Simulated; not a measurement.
# Calculated ¹³⁹La NMR of the central transition for La₃Cu₃Bi₄

Cell: a computed structure from the Materials Project (it need not be an observed phase), atoms as given.

Space group I-43d (No. 220); a = 10.0827 Å.

| site | Wyckoff | site symmetry | x | y | z |
| --- | --- | --- | --- | --- | --- |
| La | 12b | -4.. | 0.7500 | 0.3750 | 0.5000 |
| Cu | 12a | -4.. | 0.2500 | 0.3750 | 0.0000 |
| Bi | 16c | .3. | 0.9198 | 0.0802 | 0.5802 |

One atom of each set is listed; the run and its k-mesh use a cell of 20 atoms with edges of 8.73, 8.73, 8.73 Å.

All values are calculated (DFT, PBE, plane waves and PAW, scalar-relativistic, 420 eV cutoff, Γ-centred 4×4×4 k-points, Fermi–Dirac smearing 0.02 eV), not measured.

¹³⁹La has I = 7/2 and Q = 206.0 mb (Pyykkö 2018); at 11.7 T its Larmor frequency is ν₀ = 70.9 MHz (from the bare nuclear moment; shielding lowers the observed one by a per cent or two). Only the quadrupole interaction is simulated: positions count from each site's isotropic chemical shift, and J coupling is left out, as are shift anisotropy and dipolar coupling, which fast spinning averages.

Task: What does the ¹³⁹La spectrum (fast magic-angle spinning) show for each site?

Result: 

```
site                          first shell  C_Q (MHz)     η  P_Q (MHz)  δ_QIS (ppm)  breadth (kHz)
  La  4 Cu at 3.09 Å, 8 Bi at 3.46–3.52 Å       22.7  0.00       22.7         -261           39.6
```

δ_QIS = −(ν_Q²/30ν₀²)[I(I+1) − 3/4](1 + η²/3) × 10⁶ ppm with ν_Q = 3|C_Q|/[2I(2I−1)]; it falls as 1/B₀² in ppm, and the breadth as 1/B₀ in kHz.

The broadest static pattern spans 96 kHz. The table holds for spinning faster than that; slower spinning leaves sidebands.

An axis of threefold or higher order runs through La, so V_zz lies along it and η is zero.

Without spin–orbit coupling the gradients at and beside Bi can be off by some per cent, at some sites by more. With a gap of 0.3 eV on this mesh, the gradients can still move by some per cent as the k-mesh gets denser.

The run behind this (20 atoms in its input) took 2 min (wall time) on one thread of Intel Xeon Platinum 8375C (Ice Lake). Launch command: `dft run input.yaml --threads 1 --pin off --max-ram 2560MiB --backend cpu --events-out ev --progress --plain --runs-dir out`. The host was shared with other jobs. The program was a development build.
